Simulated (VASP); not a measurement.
# Sc2Al (P6_3/mmc) in VASP: band structure with PBE+D3(BJ)

Aim: the band structure of Sc2Al with PBE+D3(BJ).

Program: VASP 6.6.1. These are calculated values, not measurements. Logs are shortened: lines on timing, memory, paths and dates and some standing lists are left out, and cuts for length are marked.

## Step 1: The undisturbed crystal

Symmetry: P6_3/mmc, No. 194, hexagonal system. Conventional cell: a = 4.893 Å, b = 4.893 Å, c = 6.161 Å, α = 90.00°, β = 90.00°, γ = 120.00°. Sc (site symmetry -6m2) has 5 Al at 2.82 to 3.08 Å and 6 Sc at 3.22 Å as nearest neighbours. Sc (site symmetry -3m) is surrounded by 8 Sc at 3.08 to 3.22 Å and 6 Al at 3.22 Å. Al (site symmetry -6m2) has 11 Sc at 2.82 to 3.22 Å as nearest neighbours.

The cell comes from a database or a generator and needn't be the stable form of this composition.

## Step 2: Band structure, PBE+D3(BJ) (volume scaled by 1.08)

POSCAR

```
Sc2Al
1.0
    5.0197486868      0.0000000000      0.0000000000
   -2.5098743433      4.3472298834      0.0000000000
    0.0000000000      0.0000000000      6.3215285832
Sc Al
4 2
Direct
    0.6666666667      0.3333333333      0.2500000000
    0.3333333333      0.6666666667      0.7500000000
    0.0000000000      0.0000000000      0.5000000000
    0.0000000000      0.0000000000      0.0000000000
    0.6666666667      0.3333333333      0.7500000000
    0.3333333333      0.6666666667      0.2500000000
```

INCAR.step1

```
  ALGO = Normal
  EDIFF = 1E-7
  ENCUT = 520
  GGA = PE
  ISIF = 2
  ISMEAR = 1
  IVDW = 12
  LASPH = T
  LCHARG = T
  LMAXMIX = 4
  LREAL = F
  LWAVE = F
  NBANDS = 34
  NELECT = 50.5
  NELM = 80
  PREC = Accurate
  SIGMA = 0.1
```

KPOINTS.step1

```
k-points
0
Gamma
  6 6 5
```

INCAR.step2

```
  ALGO = Normal
  EDIFF = 1E-7
  ENCUT = 520
  GGA = PE
  ICHARG = 11
  ISIF = 2
  ISMEAR = 0
  IVDW = 12
  LASPH = T
  LCHARG = F
  LMAXMIX = 4
  LREAL = F
  LWAVE = F
  NBANDS = 34
  NELECT = 50.5
  NELM = 80
  PREC = Accurate
  SIGMA = 0.05
```

KPOINTS.step2

```
path GMKGALHA,LM,KH
10
line-mode
reciprocal
 0.0000000000  0.0000000000  0.0000000000  G
 0.5000000000  0.0000000000  0.0000000000  M

 0.5000000000  0.0000000000  0.0000000000  M
 0.3333333333  0.3333333333  0.0000000000  K

 0.3333333333  0.3333333333  0.0000000000  K
 0.0000000000  0.0000000000  0.0000000000  G

 0.0000000000  0.0000000000  0.0000000000  G
 0.0000000000  0.0000000000  0.5000000000  A

 0.0000000000  0.0000000000  0.5000000000  A
 0.5000000000  0.0000000000  0.5000000000  L

 0.5000000000  0.0000000000  0.5000000000  L
 0.3333333333  0.3333333333  0.5000000000  H

 0.3333333333  0.3333333333  0.5000000000  H
 0.0000000000  0.0000000000  0.5000000000  A

 0.5000000000  0.0000000000  0.5000000000  L
 0.5000000000  0.0000000000  0.0000000000  M

 0.3333333333  0.3333333333  0.0000000000  K
 0.3333333333  0.3333333333  0.5000000000  H
```

Potentials or basis: VASP PAW PBE potentials, release 64 (Sc_sv, Al).

Command:

```bash
$ cat potpaw_PBE.64/Sc_sv/POTCAR potpaw_PBE.64/Al/POTCAR > POTCAR
$ cp INCAR.step1 INCAR
$ cp KPOINTS.step1 KPOINTS
$ mpirun -np 1 vasp_std > vasp.out
$ cp INCAR.step2 INCAR
$ cp KPOINTS.step2 KPOINTS
$ mpirun -np 1 vasp_std > vasp.out
```

OUTCAR:

```text
EDIFF = 1E-7
   ENCUT = 520
   GGA = PE
   ICHARG = 11
   ISIF = 2
   ISMEAR = 0
   IVDW = 12
   LASPH = T
   LREAL = F
   NELECT = 50.5
   NELM = 80
   PREC = Accurate
 IVDW          = 12

 ion  position               nearest neighbor table
   1  0.667  0.333  0.250-   6 2.90   6 2.90   6 2.90   5 3.16   5 3.16   3 3.30   4 3.30   3 3.30
                             4 3.30   3 3.30   4 3.30
   2  0.333  0.667  0.750-   5 2.90   5 2.90   5 2.90   6 3.16   6 3.16   3 3.30   4 3.30   4 3.30
                             3 3.30   4 3.30   3 3.30
   3  0.000  0.000  0.500-   4 3.16   4 3.16   1 3.30   5 3.30   6 3.30   2 3.30   2 3.30   6 3.30
                             1 3.30   5 3.30   1 3.30   5 3.30   2 3.30   6 3.30
   4  0.000  0.000  0.000-   3 3.16   3 3.16   1 3.30   5 3.30   6 3.30   2 3.30   2 3.30   6 3.30
                             1 3.30   5 3.30   1 3.30   5 3.30   2 3.30   6 3.30
   5  0.667  0.333  0.750-   2 2.90   2 2.90   2 2.90   1 3.16   1 3.16   3 3.30   4 3.30   3 3.30
                             4 3.30   3 3.30   4 3.30
   6  0.333  0.667  0.250-   1 2.90   1 2.90   1 2.90   2 3.16   2 3.16   3 3.30   4 3.30   4 3.30
                             3 3.30   4 3.30   3 3.30

  LATTYP: Found a hexagonal cell.
 ALAT       =     5.0197486868
 C/A-ratio  =     1.2593316872

  Lattice vectors:

 A1 = (   5.0197486868,   0.0000000000,   0.0000000000)
 A2 = (  -2.5098743433,   4.3472298834,   0.0000000000)
 A3 = (   0.0000000000,   0.0000000000,   6.3215285832)

Analysis of symmetry for initial positions (statically):
=====================================================================
 Subroutine PRICEL returns:
 Original cell was already a primitive cell.

 Routine SETGRP: Setting up the symmetry group for a
 hexagonal supercell.

 Subroutine GETGRP returns: Found 24 space group operations
 (whereof 12 operations were pure point group operations)
 out of a pool of 24 trial point group operations.

The static configuration has the point symmetry D_3d.
 The point group associated with its full space group is D_6h.

Analysis of symmetry for dynamics (positions and initial velocities):
=====================================================================
 Subroutine PRICEL returns:
 Original cell was already a primitive cell.

 Routine SETGRP: Setting up the symmetry group for a
 hexagonal supercell.

 Subroutine GETGRP returns: Found 24 space group operations
 (whereof 12 operations were pure point group operations)
 out of a pool of 24 trial point group operations.

The dynamic configuration has the point symmetry D_3d.
 The point group associated with its full space group is D_6h.

 Subroutine INISYM returns: Found 24 space group operations
[... 104 lines left out ...]
   ISIF   =      2    stress and relaxation
   ISYM   =      2    0-nonsym 1-usesym 2-fastsym
   POTIM  = 0.5000    time-step for ionic-motion
   TEBEG  =    0.0;   TEEND  =   0.0 temperature during run
   PSTRESS=    0.0 pullay stress
   NELECT =      50.5000    total number of electrons
   NUPDOWN=      -1.0000    fix difference up-down
   EMIN   =  10.00;   EMAX   =-10.00  energy-range for DOS
   EFERMI =   0.00;   METHOD = LEGACY
   ISMEAR =     0;   SIGMA  =   0.05  broadening in eV -4-tet -1-fermi 0-gaus
   EFERMI_NEDOS =   21; number of points for ismear=-14 and -15
   IALGO  =     38    algorithm
   IMIX   =      4    mixing-type and parameters
     AMIX     =   0.40;   BMIX     =  1.00
     AMIX_MAG =   1.60;   BMIX_MAG =  1.00
  volume/ion in A,a.u.               =      22.99       155.15
  Fermi-wavevector in a.u.,A,eV,Ry     =   1.171115  2.213087 18.660547  1.371512
  Thomas-Fermi vector in A             =   2.307564
   LORBIT       =      0    0 simple, 1 ext, 2 COOP (PROOUT), +10 PAW based schemes
   GGA     = PE    functional components
   LHFCALC =     F    Hartree Fock is set to
   AEXX    =    0.0000 exact exchange contribution
   IVDW    =    12    specifies the selected vdW correction
   LEPSILON=     F    determine dielectric tensor
   LRPA    =     F    only Hartree local field effects (RPA)
 non-spin polarized calculation
 Gauss-broadening in eV      SIGMA  =   0.05
  energy-cutoff  :      520.00
  volume of cell :      137.95
 maximum number of plane-waves:      3754
 NGX is ok and might be reduce to    40

 number of electron      50.5000001 magnetization

 Free energy of the ion-electron system (eV)
  ---------------------------------------------------
  ext. energy  EPLUGINS =         0.00000000
  ---------------------------------------------------
  free energy    TOTEN  =       -32.27989244 eV

  energy without entropy =      -32.26811143  energy(sigma->0) =      -32.27400194

 E-fermi :   4.4036     XC(G=0):  -9.8415

 val. band max:        4.3961561057   @ k =   0.0000   0.0000   0.3333
 cond. band min:       4.4040125911   @ k =   0.0000   0.0000   0.3889
 fundamental gap:      0.0078564854
 Fermi energy:         4.4036028529

 k-point     1 :       0.0000    0.0000    0.0000
  band No.  band energies     occupation
      1     -45.3055      2.00000
      2     -45.2806      2.00000
      3     -45.2538      2.00000
      4     -45.2483      2.00000
      5     -24.0078      2.00000
      6     -24.0077      2.00000
[... 877 lines left out ...]
     33       6.2770      0.00000
     34       6.4434      0.00000

 [... further k-points ...]

------------------------ aborting loop because EDIFF is reached ----------------------------------------

 Edisp (eV)   -2.11277

 E8    (eV) :    -1.0026

  FORCE on cell =-STRESS in cart. coord.  units (eV):
  Direction    XX          YY          ZZ          XY          YZ          ZX
  --------------------------------------------------------------------------------------
  -------------------------------------------------------------------------------------
  Total      -3.25606    -3.25606    -2.03364    -0.00000     0.00000    -0.00000
  in kB     -37.81688   -37.81688   -23.61932    -0.00000     0.00000    -0.00000
  external pressure =      -33.08 kB  Pullay stress =        0.00 kB

 VOLUME and BASIS-vectors are now :
 -----------------------------------------------------------------------------
  energy-cutoff  :      520.00
  volume of cell :      137.95
      direct lattice vectors                 reciprocal lattice vectors
     5.019748687  0.000000000  0.000000000     0.199213160  0.115015772  0.000000000
    -2.509874343  4.347229883  0.000000000     0.000000000  0.230031543  0.000000000
     0.000000000  0.000000000  6.321528583     0.000000000  0.000000000  0.158189588

 POSITION                                       TOTAL-FORCE (eV/Angst)
 -----------------------------------------------------------------------------------
      2.50987      1.44908      1.58038         0.000000      0.000000      0.000000
     -0.00000      2.89815      4.74115        -0.000000      0.000000      0.000000
      0.00000      0.00000      3.16076        -0.000000      0.000000      0.000000
      0.00000      0.00000      0.00000        -0.000000      0.000000      0.000000
      2.50987      1.44908      4.74115         0.000000     -0.000000      0.000000
     -0.00000      2.89815      1.58038        -0.000000      0.000000      0.000000
 -----------------------------------------------------------------------------------
    total drift:                               -0.000000      0.000000     -0.000000

  FREE ENERGIE OF THE ION-ELECTRON SYSTEM (eV)
  ---------------------------------------------------
  free  energy   TOTEN  =       -34.3926627605 eV

  energy  without entropy=      -34.3808817456  energy(sigma->0) =      -34.38677225
```

OUTCAR.step1:

```text
EDIFF = 1E-7
   ENCUT = 520
   GGA = PE
   ISIF = 2
[... 1026 lines left out ...]
      0.00000      0.00000      3.16076        -0.000000      0.000000      0.000000
      0.00000      0.00000      0.00000        -0.000000      0.000000      0.000000
      2.50987      1.44908      4.74115         0.000000     -0.000000      0.000000
     -0.00000      2.89815      1.58038        -0.000000     -0.000000      0.000000
 -----------------------------------------------------------------------------------
    total drift:                               -0.000000      0.000000     -0.000000

  FREE ENERGIE OF THE ION-ELECTRON SYSTEM (eV)
  ---------------------------------------------------
  free  energy   TOTEN  =       -34.3674879423 eV

  energy  without entropy=      -34.3686687292  energy(sigma->0) =      -34.36788154
```

Wall time 12 min (1 thread of AMD EPYC 7R43 (Zen 3), shared host); peak memory 0.44 GiB.

These settings aren't checked as converged: the numbers below hold their error.

What came out:

| Item | Value |
| --- | --- |
| Band gap along the path | none (metal or under the smearing width) |
| Dispersion energy per atom | -0.352 eV |

Caveat: the cell is charged against a uniform background, so pressure and absolute levels hang on convention; the log is that of the step along the path at fixed density, whose energy, stress, charges and moments have no meaning; pairwise dispersion overbinds metals, which lowers pressure and volume.
